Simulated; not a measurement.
All numbers below come from DFT PBE, scalar-relativistic, plane waves, PAW. All cells share a 420 eV cutoff and Γ-centred k meshes spaced at most about 0.3 Å⁻¹ (about 0.25 or finer for metals, 2π included). No spin polarisation.

Each guess is relaxed in cell and atoms at zero pressure, on a coarse mesh first where it starts far from rest and then on a converged one. The steps can't lower the symmetry of the start, but it can rise. Energies are static (0 K, no zero-point motion).

This guess for HfSi isn't its lowest structure:

```cif
data_structure
_symmetry_space_group_name_H-M 'P4/mmm'
_symmetry_Int_Tables_number 123
_cell_length_a 3.8277
_cell_length_b 3.8277
_cell_length_c 8.5410
_cell_angle_alpha 90.000
_cell_angle_beta 90.000
_cell_angle_gamma 90.000
_cell_volume 125.13
loop_
_atom_site_label
_atom_site_type_symbol
_atom_site_symmetry_multiplicity
_atom_site_Wyckoff_symbol
_atom_site_fract_x
_atom_site_fract_y
_atom_site_fract_z
_atom_site_occupancy
Hf1 Hf 2 g 0.00000 0.00000 0.64839 1
Hf2 Hf 1 c 0.50000 0.50000 0.00000 1
Si1 Si 2 e 0.50000 0.00000 0.50000 1
Si2 Si 1 a 0.00000 0.00000 0.00000 1
```

Q: Where does the relaxation end?

A: P4/mmm at 20.9 Å³/atom → P4/mmm at 20.4 Å³/atom. Conventional cell: a = 3.657 Å, c = 9.170 Å. Around Hf on a site of symmetry 4mm lie 5 Si at 2.62–2.68 Å; Hf on a site of symmetry 4/mmm is surrounded by 4 Si at 2.59 Å; around Si on a site of symmetry mmm lie 4 Si at 2.59 Å and 4 Hf at 2.68 Å; around Si on a site of symmetry 4/mmm lie 6 Hf at 2.59–2.62 Å.

```xyz
6
Lattice="3.6566 0.0000 0.0000 0.0000 3.6566 0.0000 0.0000 0.0000 9.1702" Properties=species:S:1:pos:R:3 pbc="T T T"
Hf    0.0000    0.0000    6.5508
Hf    0.0000    0.0000    2.6194
Hf    1.8283    1.8283    0.0000
Si    1.8283    0.0000    4.5851
Si    0.0000    1.8283    4.5851
Si    0.0000    0.0000    0.0000
```

Q: Compare it with the lowest HfSi structure at this level.

A: It lies 0.66 eV/atom above the lowest of the 10 forms computed, a structure that the Crystallography Open Database (COD) lists, of the FeB type. Space group Pnma (No. 62), orthorhombic, a = 6.897 Å, b = 3.795 Å, c = 5.248 Å. Around Hf lie 7 Si at 2.71–2.89 Å; Si is surrounded by 2 Si at 2.47 Å and 7 Hf at 2.71–2.89 Å. That form has 17.2 Å³/atom and no gap on its mesh, nor has the guess's end. Counting Si atoms around Hf (those within 1.25 times the shortest such distance or 1.15 times the sum of covalent radii; a slash parts the counts of unlike sites), the guess's end has Hf 4/5 and the lowest form has Hf 7. The lowest form holds Si–Si chains (shortest 2.47 Å); in the guess's end the shortest Si–Si distance is 2.59 Å, near bonding range too.

Spin–orbit coupling, which can matter for Hf, is left out. Some candidate types were left out of the draw beforehand, so a known form may be missing.

The tetragonal structure keeps its symmetry on relaxing but remains a poor packing for HfSi. Its Hf–Si contacts, at 2.59–2.68 Å, are shorter than the 2.71–2.89 Å of the FeB-type form, yet it takes up 20.4 Å³/atom against 17.2. Fewer neighbours allow shorter individual bonds, but these don't make up for the lost coordination: Hf has only four or five Si neighbours instead of seven. The four-coordinate Hf lies in a flat square of Si, with open space above and below, which suits a large, electropositive metal badly.

The silicon bonding differs too. Zigzag chains give each Si two Si–Si bonds, close to a Zintl picture of Si²⁻, with electrons left over for Hf d states, in keeping with the missing gap. The square net in the tetragonal form instead calls for delocalised, electron-rich bonding, which probably adds to the penalty. At 0.66 eV/atom, the preference for the FeB type over this structure is unlikely to be overturned by a better functional. Whether the tetragonal form is a local minimum remains open.
